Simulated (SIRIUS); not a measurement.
## Th in SIRIUS: convergence with gk cutoff

Crystal: Th.

```
Th
1.0
    -2.05500    2.05500    2.05500
     2.05500   -2.05500    2.05500
     2.05500    2.05500   -2.05500
Th
1
Direct
  0.00000 0.00000 0.00000
```

This isn't the form of Th at room conditions, which is fcc.

| Quantity | Value |
| --- | --- |
| Program | SIRIUS 7.12.0 |
| Task | convergence study |
| Functional | PBE |
| Potentials or basis | all-electron FP-LAPW |
| Cutoff | 51 eV |
| Basis | apw+lo standard |
| k mesh | 9 × 9 × 9 |
| Occupations | fermi-dirac, width 0.05 eV |
| Spin | no spin polarisation |

These are the settings of the first run; the series varies gk cutoff, with any setting tied to it.

Hardware: 1 thread of Arm Neoverse V1, with other jobs on the host.

| gk cutoff | energy less the tightest run, at zero smearing (meV/atom) | SCF cycles | CPU time (s) | peak memory (GiB) |
| --- | --- | --- | --- | --- |
| 1.93 1/bohr | 3196.55 | 10 | 59 | 0.32 |
| 2.28 1/bohr | 781.48 | 10 | 56 | 0.33 |
| 2.63 1/bohr | 228.33 | 8 | 51 | 0.33 |
| 2.98 1/bohr | 63.35 | 8 | 52 | 0.34 |
| 3.33 1/bohr | 15.38 | 8 | 56 | 0.36 |
| 3.68 1/bohr | 3.20 | 8 | 64 | 0.4 |
| 4.04 1/bohr | 0.00 | 8 | 75 | 0.47 |

Not settled before the last step: the energy (to 1 meV/atom). The tightest run that finished is the yardstick and may itself not be fully converged.
